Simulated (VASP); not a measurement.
# TiSe2 (P-3m1) in VASP: notebook

The runs below take TiSe2 through relaxation of cell and atoms, with PBE.

The COD entry that gives the cell may itself be a prediction, so a difference from it is no test against experiment.

All numbers are computed with VASP 6.6.1; they aren't measurements. Logs are shortened: lines on timing, memory, paths and dates and some standing lists are left out, and cuts for length are marked.

**1. The crystal as given**

The structure is trigonal, space group P-3m1 (No. 164). The conventional cell has a = 3.536 Å, b = 3.536 Å, c = 6.004 Å, α = 90.00°, β = 90.00°, γ = 120.00°. Se (site symmetry 3m) has 3 Ti at 2.55 Å as nearest neighbours. Ti (site symmetry -3m) has 6 Se at 2.55 Å as nearest neighbours.

**2. Relaxation of cell and atoms, PBE**

File INCAR:

```
SYSTEM = TiSe2
  ALGO = Normal
  EDIFF = 1E-6
  EDIFFG = -0.01
  ENCUT = 680
  GGA = PE
  IBRION = 2
  ISIF = 3
  ISMEAR = -1
  LASPH = .True.
  LCHARG = .False.
  LREAL = .False.
  LWAVE = .False.
  NELM = 80
  NSW = 60
  PREC = Accurate
  SIGMA = 0.05
```

File KPOINTS:

```
k-points
0
Gamma
  9 9 5
  0 0 0
```

File POSCAR:

```
TiSe2
1.0
    3.5360000000      0.0000000000      0.0000000000
   -1.7680000000      3.0622658278      0.0000000000
    0.0000000000      0.0000000000      6.0040000000
Se Ti
2 1
Direct
    0.6666666667      0.3333333333      0.7448000000
    0.3333333333      0.6666666667      0.2552000000
    0.0000000000      0.0000000000      0.0000000000
```

Potentials or basis: VASP PAW PBE potentials, release 64 (Se_GW, Ti_sv_GW).

Run with:

```sh
$ cat potpaw_PBE.64/Se_GW/POTCAR potpaw_PBE.64/Ti_sv_GW/POTCAR > POTCAR
$ mpirun -np 1 vasp_std > vasp.out
```

OUTCAR:

```text
SYSTEM = TiSe2
   EDIFF = 1E-6
   EDIFFG = -0.01
   ENCUT = 680
   GGA = PE
   IBRION = 2
   ISIF = 3
   ISMEAR = -1
   LASPH = .True.
   LREAL = .False.
   NELM = 80
   NSW = 60
   PREC = Accurate

 ion  position               nearest neighbor table
   1  0.667  0.333  0.745-   3 2.55   3 2.55   3 2.55
   2  0.333  0.667  0.255-   3 2.55   3 2.55   3 2.55
   3  0.000  0.000  0.000-   1 2.55   2 2.55   1 2.55   2 2.55   1 2.55   2 2.55

  LATTYP: Found a hexagonal cell.
 ALAT       =     3.5360000000
 C/A-ratio  =     1.6979638009

  Lattice vectors:

 A1 = (   3.5360000000,   0.0000000000,   0.0000000000)
 A2 = (  -1.7680000000,   3.0622658278,   0.0000000000)
 A3 = (   0.0000000000,   0.0000000000,   6.0040000000)

Analysis of symmetry for initial positions (statically):
=====================================================================
 Subroutine PRICEL returns:
 Original cell was already a primitive cell.

 Routine SETGRP: Setting up the symmetry group for a
 hexagonal supercell.

 Subroutine GETGRP returns: Found 12 space group operations
 (whereof 12 operations were pure point group operations)
 out of a pool of 24 trial point group operations.

The static configuration has the point symmetry D_3d.

Analysis of symmetry for dynamics (positions and initial velocities):
=====================================================================
 Subroutine PRICEL returns:
 Original cell was already a primitive cell.

 Routine SETGRP: Setting up the symmetry group for a
 hexagonal supercell.

 Subroutine GETGRP returns: Found 12 space group operations
 (whereof 12 operations were pure point group operations)
 out of a pool of 24 trial point group operations.

The dynamic configuration has the point symmetry D_3d.

 Subroutine INISYM returns: Found 12 space group operations
 (whereof 12 operations are pure point group operations),
 and found     1 'primitive' translations

----------------------------------------------------------------------------------------

                                     Primitive cell

  volume of cell :      65.0123

  direct lattice vectors                    reciprocal lattice vectors
     3.536000000  0.000000000  0.000000000     0.282805430  0.163277791  0.000000000
    -1.768000000  3.062265828  0.000000000     0.000000000  0.326555582  0.000000000
     0.000000000  0.000000000  6.004000000     0.000000000  0.000000000  0.166555630

  length of vectors
     3.536000000  3.536000000  6.004000000     0.326555582  0.326555582  0.166555630

  position of ions in fractional coordinates (direct lattice)
     0.666666667  0.333333333  0.744800000
     0.333333333  0.666666667  0.255200000
     0.000000000  0.000000000  0.000000000

  ion indices of the primitive-cell ions
   primitive index   ion index
                 1           1
                 2           2
                 3           3

----------------------------------------------------------------------------------------

 KPOINTS: k-points

Automatic generation of k-mesh.
 Grid dimensions read from file:
 generate k-points for:    9    9    5

 Generating k-lattice:

  Cartesian coordinates                     Fractional coordinates (reciprocal lattice)
     0.031422826  0.018141977  0.000000000     0.111111111  0.000000000  0.000000000
     0.000000000  0.036283954  0.000000000     0.000000000  0.111111111  0.000000000
     0.000000000  0.000000000  0.033311126     0.000000000  0.000000000  0.200000000

  Length of vectors
     0.036283954  0.036283954  0.033311126

  Shift w.r.t. Gamma in fractional coordinates (k-lattice)
     0.000000000  0.000000000  0.000000000

 Subroutine IBZKPT returns following result:
 ===========================================

 Found     50 irreducible k-points:

 Following reciprocal coordinates:
            Coordinates               Weight
  0.000000  0.000000  0.000000      1.000000
  0.111111 -0.000000  0.000000      6.000000
  0.222222  0.000000  0.000000      6.000000
  0.333333 -0.000000  0.000000      6.000000
  0.444444  0.000000  0.000000      6.000000
  0.111111  0.111111  0.000000      6.000000
[... 16 lines left out ...]
  0.222222  0.111111  0.200000     12.000000
 -0.111111  0.333333  0.200000     12.000000
 [... further k-points ...]
   k-points           NKPTS =     50   k-points in BZ     NKDIM =     50   number of bands    NBANDS=     16
   number of dos      NEDOS =    301   number of ions     NIONS =      3
   total plane-waves  NPLWV =  48600
   dimension x,y,z NGX =    30 NGY =   30 NGZ =   54
   dimension x,y,z NGXF=    60 NGYF=   60 NGZF=  108
   ions per type =               2   1
   NGX,Y,Z   is equivalent  to a cutoff of  14.10, 14.10, 14.95 a.u.
   NGXF,Y,Z  is equivalent  to a cutoff of  28.21, 28.21, 29.90 a.u.
 SYSTEM =  TiSe2
   PREC   = accura    normal or accurate (medium, high low for compatibility)
   ISTART =      0    job   : 0-new  1-cont  2-samecut
   ICHARG =      2    charge: 1-file 2-atom 10-const
   ISPIN  =      1    spin polarized calculation?
   LNONCOLLINEAR =      F non collinear calculations
   LSORBIT =      F    spin-orbit coupling
   LASPH  =      T    aspherical Exc in radial PAW
   ENCUT  =  680.0 eV  49.98 Ry    7.07 a.u.   7.52  7.52 12.77*2*pi/ulx,y,z
   NELM   =     80;   NELMIN=  2; NELMDL= -5     # of ELM steps
   EDIFF  = 0.1E-05   stopping-criterion for ELM
   LREAL  =      F    real-space projection
   EDIFFG = -.1E-01   stopping-criterion for IOM
   NSW    =     60    number of steps for IOM
   IBRION =      2    ionic relax: 0-MD 1-quasi-New 2-CG
   NFREE  =      1    steps in history (QN), initial steepest desc. (CG)
   ISIF   =      3    stress and relaxation
   ISYM   =      2    0-nonsym 1-usesym 2-fastsym
   POTIM  = 0.5000    time-step for ionic-motion
   TEBEG  =    0.0;   TEEND  =   0.0 temperature during run
   PSTRESS=    0.0 pullay stress
   NELECT =      24.0000    total number of electrons
   NUPDOWN=      -1.0000    fix difference up-down
   EMIN   =  10.00;   EMAX   =-10.00  energy-range for DOS
   EFERMI =   0.00;   METHOD = LEGACY
   ISMEAR =    -1;   SIGMA  =   0.05  broadening in eV -4-tet -1-fermi 0-gaus
   EFERMI_NEDOS =   21; number of points for ismear=-14 and -15
   IALGO  =     38    algorithm
   IMIX   =      4    mixing-type and parameters
     AMIX     =   0.40;   BMIX     =  1.00
     AMIX_MAG =   1.60;   BMIX_MAG =  1.00
  volume/ion in A,a.u.               =      21.67       146.24
  Fermi-wavevector in a.u.,A,eV,Ry     =   1.174393  2.219280 18.765127  1.379198
  Thomas-Fermi vector in A             =   2.310790
   LORBIT       =      0    0 simple, 1 ext, 2 COOP (PROOUT), +10 PAW based schemes
   GGA     = PE    functional components
   LHFCALC =     F    Hartree Fock is set to
   AEXX    =    0.0000 exact exchange contribution
   IVDW    =     0    specifies the selected vdW correction
   LEPSILON=     F    determine dielectric tensor
   LRPA    =     F    only Hartree local field effects (RPA)
 conjugate gradient relaxation of ions
 non-spin polarized calculation
  energy-cutoff  :      680.00
  volume of cell :       65.01
 maximum number of plane-waves:      2654
 NGX is ok and might be reduce to    30
   NGX = 15   NGY = 15   NGZ = 25

--------------------------------------- Ionic step        1  -------------------------------------------

 number of electron      23.9999997 magnetization

 Free energy of the ion-electron system (eV)
  ---------------------------------------------------
  ext. energy  EPLUGINS =         0.00000000
  ---------------------------------------------------
  free energy    TOTEN  =       -20.41427662 eV

  energy without entropy =      -20.40786979  energy(sigma->0) =      -20.41107321

 E-fermi :   4.7810     XC(G=0): -10.0011

 val. band max:        4.7527274919   @ k =   0.4444   0.0000   0.4000
 cond. band min:       4.8046053281   @ k =   0.0000   0.4444   0.2000
 fundamental gap:      0.0518778362
 Fermi energy:         4.7810177014

 k-point     1 :       0.0000    0.0000    0.0000
  band No.  band energies     occupation
      1     -52.8066      2.00000
      2     -29.0373      2.00000
      3     -29.0265      2.00000
      4     -29.0265      2.00000
      5      -9.1826      2.00000
      6      -7.7506      2.00000
[... 433 lines left out ...]
      3     -29.0427      2.00000
      4     -29.0247      2.00000
      5      -8.3056      2.00000
      6      -7.5831      2.00000
[... 8 lines left out ...]
     15       6.5678      0.00000
     16       7.2798      0.00000

 [... further k-points ...]
[... 5 lines left out ...]
  --------------------------------------------------------------------------------------
  -------------------------------------------------------------------------------------
  Total        0.3830900      0.3830900      0.8724910     -0.0000000     -0.0000000      0.0000000
  in kB        9.4409479      9.4409479     21.5018437     -0.0000000     -0.0000000      0.0000000
  external PRESSURE =      13.4612465 kB  Pullay stress =       0.0000000 kB
[... 92 lines left out ...]
  FREE ENERGIE OF THE ION-ELECTRON SYSTEM (eV)
  ---------------------------------------------------
  free  energy   TOTEN  =       -20.4193248918 eV

  energy  without entropy=      -20.4126220121  energy(sigma->0) =      -20.41597345

[... ionic steps 4 to 11 ...]

--------------------------------------- Ionic step       12  -------------------------------------------

 number of electron      23.9999999 magnetization

------------------------ aborting loop because EDIFF is reached ----------------------------------------
[... 69 lines left out ...]
--------------------------------------- Ionic step       14  -------------------------------------------

 number of electron      23.9999999 magnetization

 Free energy of the ion-electron system (eV)
  ---------------------------------------------------
  ext. energy  EPLUGINS =         0.00000000
  ---------------------------------------------------
  free energy    TOTEN  =       -20.43537091 eV

  energy without entropy =      -20.42964502  energy(sigma->0) =      -20.43250797

 E-fermi :   3.9311     XC(G=0):  -9.5298

 val. band max:        3.8835039863   @ k =   0.0000   0.4444   0.4000
 cond. band min:       3.9458382934   @ k =   0.4444   0.0000   0.4000
 fundamental gap:      0.0623343072
 Fermi energy:         3.9310938283

 k-point     1 :       0.0000    0.0000    0.0000
  band No.  band energies     occupation
      1     -53.6446      2.00000
      2     -29.8714      2.00000
      3     -29.8553      2.00000
      4     -29.8553      2.00000
      5      -9.7428      2.00000
      6      -8.6135      2.00000
[... 433 lines left out ...]
      3     -29.8711      2.00000
      4     -29.8592      2.00000
      5      -8.9198      2.00000
      6      -8.3549      2.00000
[... 8 lines left out ...]
     15       5.6872      0.00000
     16       6.4751      0.00000

 [... further k-points ...]
[... 5 lines left out ...]
  --------------------------------------------------------------------------------------
  -------------------------------------------------------------------------------------
  Total        0.0072665      0.0072665      0.0160927      0.0000000      0.0000000      0.0000000
  in kB        0.1656821      0.1656821      0.3669269      0.0000000      0.0000000      0.0000000
  external PRESSURE =       0.2327637 kB  Pullay stress =       0.0000000 kB
[... 18 lines left out ...]
  FREE ENERGIE OF THE ION-ELECTRON SYSTEM (eV)
  ---------------------------------------------------
  free  energy   TOTEN  =       -20.4353709122 eV

  energy  without entropy=      -20.4296450188  energy(sigma->0) =      -20.43250797

 reached required accuracy - stopping structural energy minimisation
```

It took 10 min on 1 thread of Intel Xeon Platinum 8375C at 2.90GHz (Ice Lake), shared host; peak memory 0.28 GiB.

Results:

| Quantity | Value |
| --- | --- |
| Free energy | -20.4354 eV |
| Relaxed volume | 23.42 Å³/atom |
| Relaxed cell | a = 3.539 Å, b = 3.539 Å, c = 6.478 Å, α = 90.00°, β = 90.00°, γ = 120.00° |
| Space group after relaxing (to 0.05 Å) | P-3m1 (No. 164) |
| Energy gained by relaxing | 7.0 meV/atom |
| Ionic steps | 14 |
| Pressure after relaxing | 0.0 GPa |
| Largest force after relaxing | 0.004 eV/Å |
| Band gap on the k mesh | none (metal or under the smearing width) |

Forces in eV/Å, atoms in the order of the input:
```
Se   0.000  0.000 -0.004
Se   0.000  0.000  0.004
Ti   0.000  0.000  0.000
```

Step by step:
| step | energy change (eV) | largest force (eV/Å) | pressure (GPa) | volume (Å³) |
| --- | --- | --- | --- | --- |
| 1 | 0.0000 | 0.0802 | 1.35 | 65.01 |
| 2 | -0.0025 | 0.2576 | -0.98 | 66.74 |
| 3 | -0.0050 | 0.1203 | -0.06 | 66.01 |
| 4 | -0.0071 | 0.1162 | 0.00 | 66.16 |
| 5 | -0.0115 | 0.1064 | 0.18 | 66.59 |
| 6 | -0.0140 | 0.0841 | 0.59 | 67.42 |
| 7 | -0.0153 | 0.0954 | 0.41 | 67.78 |
| 8 | -0.0179 | 0.1287 | -0.11 | 68.89 |
| 9 | -0.0171 | 0.1946 | -1.01 | 71.13 |
| 10 | -0.0186 | 0.1494 | -0.44 | 69.70 |
| 11 | -0.0207 | 0.0510 | -0.08 | 69.95 |
| 12 | -0.0210 | 0.0054 | 0.13 | 70.09 |
| 13 | -0.0210 | 0.0087 | 0.13 | 70.09 |
| 14 | -0.0211 | 0.0038 | 0.02 | 70.27 |

Final structure:
```yaml
crystal:
  lattice:
    - [3.53922, 0.00000, 0.00000]
    - [-1.76961, 3.06506, 0.00000]
    - [0.00000, 0.00000, 6.47758]
  atoms:
    - { symbol: Se, position: [0.66667, 0.33333, 0.76120] }
    - { symbol: Se, position: [0.33333, 0.66667, 0.23880] }
    - { symbol: Ti, position: [0.00000, 0.00000, 0.00000] }
```

Levels at points of the mesh, in eV from the Fermi level:
```tsv
k point	band 9	band 10	band 11	band 12	band 13	band 14	band 15	band 16
(0.00, 0.00, 0.00)	-2.15	-0.31	0.51	0.51	0.54	0.54	0.69	3.45
```

Caveat: this functional lacks dispersion, which binds the layers, so the pressure and a relaxed spacing across them are unreliable.

**3. Relaxation of cell and atoms, PBE**

File INCAR:

```
SYSTEM = TiSe2
  PREC = Accurate
  ENCUT = 630
  EDIFF = 1E-6
  ISMEAR = -1
  SIGMA = 0.05
  LREAL = .FALSE.
  LASPH = .TRUE.
  NELM = 100
  ALGO = Normal
  ISIF = 3
  LWAVE = .FALSE.
  LCHARG = .FALSE.
  GGA = PE
  IBRION = 2
  NSW = 40
  EDIFFG = -0.005
```

File KPOINTS:

```
regular mesh
0
G
  9 9 5
  0 0 0
```

POSCAR is that of step 2.

Potentials or basis: VASP PAW PBE potentials, release 64 (Se_GW, Ti_sv_GW).

Run with:

```sh
$ cat potpaw_PBE.64/Se_GW/POTCAR potpaw_PBE.64/Ti_sv_GW/POTCAR > POTCAR
$ mpirun -np 1 vasp_std > vasp.out
```

Run time: 15 min. Hardware: 1 thread of Intel Xeon Platinum 8375C at 2.90GHz (Ice Lake), shared host; peak memory 0.27 GiB.

It converged, with:

```yaml
Free_energy: -20.4314 eV
Relaxed_volume: 23.27 Å³/atom
Relaxed_cell: a = 3.538 Å, b = 3.538 Å, c = 6.441 Å, α = 90.00°, β = 90.00°, γ = 120.00°
Space_group_after_relaxing_to_0.05_Å: P-3m1 (No. 164)
Energy_gained_by_relaxing: 6.0 meV/atom
Ionic_steps: 25
Pressure_after_relaxing: 0.0 GPa
Band_gap_on_the_k_mesh: none (metal or under the smearing width)
```

Step by step:
```csv
step,energy change (eV),largest force (eV/Å),pressure (GPa),volume (Å³)
1,0.0000,0.0797,1.22,65.01
2,-0.0023,0.2356,-0.92,66.58
3,-0.0044,0.1086,-0.07,65.93
4,-0.0062,0.1064,-0.01,66.05
5,-0.0097,0.1017,0.20,66.39
6,-0.0099,0.0884,0.67,67.04
7,-0.0109,0.0920,0.45,66.74
8,-0.0123,0.0997,0.30,67.10
9,-0.0151,0.1197,-0.18,68.19
10,-0.0148,0.1598,-1.01,70.38
11,-0.0159,0.1345,-0.55,69.14
12,-0.0173,0.0705,-0.27,69.31
13,-0.0178,0.0307,0.13,69.58
14,-0.0179,0.0075,0.03,69.51
15,-0.0179,0.0055,0.01,69.51
16,-0.0177,0.0330,-0.13,69.41
17,-0.0179,0.0020,0.01,69.50
18,-0.0179,0.0022,0.00,69.51
19,-0.0179,0.0012,0.02,69.55
20,-0.0179,0.0011,0.05,69.63
21,-0.0180,0.0123,-0.04,69.75
22,-0.0180,0.0091,-0.01,69.71
23,-0.0180,0.0057,-0.01,69.76
24,-0.0180,0.0015,-0.02,69.85
25,-0.0180,0.0012,-0.02,69.81
```

Final structure:
```
Se Ti
1.0
     3.53774    0.00000    0.00000
    -1.76887    3.06377    0.00000
     0.00000    0.00000    6.44095
Se Ti
2 1
Cartesian
  1.7689 1.0213 4.8934
  0.0000 2.0425 1.5476
  0.0000 0.0000 0.0000
```

Levels at points of the mesh, in eV from the Fermi level:
```
           k point  band 9  band 10  band 11  band 12  band 13  band 14  band 15  band 16
(0.00, 0.00, 0.00)   -2.15    -0.28     0.51     0.51     0.55     0.55     0.68     3.45
```

Caveat: this functional lacks dispersion, which binds the layers, so the pressure and a relaxed spacing across them are unreliable.
